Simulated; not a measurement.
A first try at a calculation of the elastic constants of LaGaO₃, space group Pm-3m, using the DFT code, driven from Python.

Script `lagao3_elastic.py`:
```python
from dataclasses import replace

import dft as az
import numpy as np

xtal = (
    az.Lattice.of((3.913456, 0.0, 0.0), (0.0, 3.913456, 0.0), (0.0, 0.0, 3.913456))
    .atom('La', (0.5, 0.5, 0.5))
    .atom('Ga', (0.0, 0.0, 0.0))
    .atom('O', (0.0, 0.5, 0.0))
    .atom('O', (0.0, 0.0, 0.5))
    .atom('O', (0.5, 0.0, 0.0))
)

calculation = (
    xtal.calculation()
    .occupations('fixed')
    .functional('lda')
    .basis(450)
    .correlation('mp2')
    .kpoints(6, 6, 6)
)
rest = calculation.relax(cell=True, max_steps=30).run(threads=1).lattice
relaxed = az.Crystal(lattice=az.Lattice.of(rest.cell_ang))
for site in rest.sites:
    relaxed = relaxed.atom(site.symbol, site.position_frac)
calculation = replace(calculation, crystal=relaxed)
print('relaxed volume {:.3f} A^3'.format(abs(np.linalg.det(rest.cell_ang))))
done = calculation.elastic(az.ElasticMode.CLAMPED_ION, amplitude=0.003).run(threads=1)
elastic = done.elastic

print(np.array2string(np.round(elastic.c_gpa, 1) + 0.0, suppress_small=True))
print('Voigt stress of the unstrained cell (GPa, tension positive):', np.round(elastic.sigma0_gpa, 3) + 0.0)
print('smallest eigenvalue of C:', round(elastic.stability.min_eigenvalue_gpa, 1), 'GPa; tensor positive definite:', elastic.stability.min_eigenvalue_gpa > 0)
if elastic.stability.min_eigenvalue_gpa > 0:
    m = elastic.moduli
    print(f'K = {m.k_hill_gpa:.1f}, G = {m.g_hill_gpa:.1f}, E = {m.youngs_gpa:.1f} GPa, Poisson ratio {m.poisson:.3f}, K/G = {m.k_hill_gpa / m.g_hill_gpa:.2f}')
```

`python lagao3_elastic.py` gives:
```text
Traceback (most recent call last):
  File "lagao3_elastic.py", line 23, in <module>
    rest = calculation.relax(cell=True, max_steps=30).run(threads=1).lattice
           ~~~~~~~~~~~~~~~~~~~~~~~~~~~~~~~~~~~~~~~~~~~~~~^^^^^^^^^^^
  ...
dft.RefusalError: invalid value for `correlation`: it needs basis.gaussian or hamiltonian.integrals
```
(Library frames cut from the traceback.)

Find the fault and give the corrected script.

The fault: a wavefunction method is asked of a plane-wave crystal. The correction:

```diff
--- before
+++ after
@@ -19,3 +19,2 @@
     .basis(450)
-    .correlation('mp2')
     .kpoints(6, 6, 6)
```

The mended script runs so:

Output of `python lagao3_elastic.py`:
```text
relaxed volume 56.103 A^3
[[365.9 134.6 134.6   0.    0.    0. ]
 [134.6 365.9 134.6   0.    0.    0. ]
 [134.6 134.6 365.9   0.    0.    0. ]
 [  0.    0.    0.  120.3   0.    0. ]
 [  0.    0.    0.    0.  120.3   0. ]
 [  0.    0.    0.    0.    0.  120.3]]
Voigt stress of the unstrained cell (GPa, tension positive): [0.001 0.001 0.001 0.    0.    0.   ]
smallest eigenvalue of C: 120.3 GPa; tensor positive definite: True
K = 211.7, G = 118.4, E = 299.4 GPa, Poisson ratio 0.264, K/G = 1.79
```

Reading the output:
- The Fermi level of a run with fixed occupations marks the highest occupied state on its mesh, not mid-gap.
- A positive definite tensor excludes instabilities under uniform strain alone; phonons elsewhere in the zone can still be imaginary.
- These are clamped-ion constants: where atoms have free coordinates under strain, the relaxed-ion ones can be far smaller or negative, so this tensor doesn't settle whether the crystal is stable.
- The structure comes from a database of computed cells and needn't be a stable or known phase.
- The constants belong to the cell that was strained; where it wasn't relaxed first it may be under stress.
- Finished in 61 s on 1 thread of Arm Neoverse V1 (shared host), peak memory 0.48 GiB.
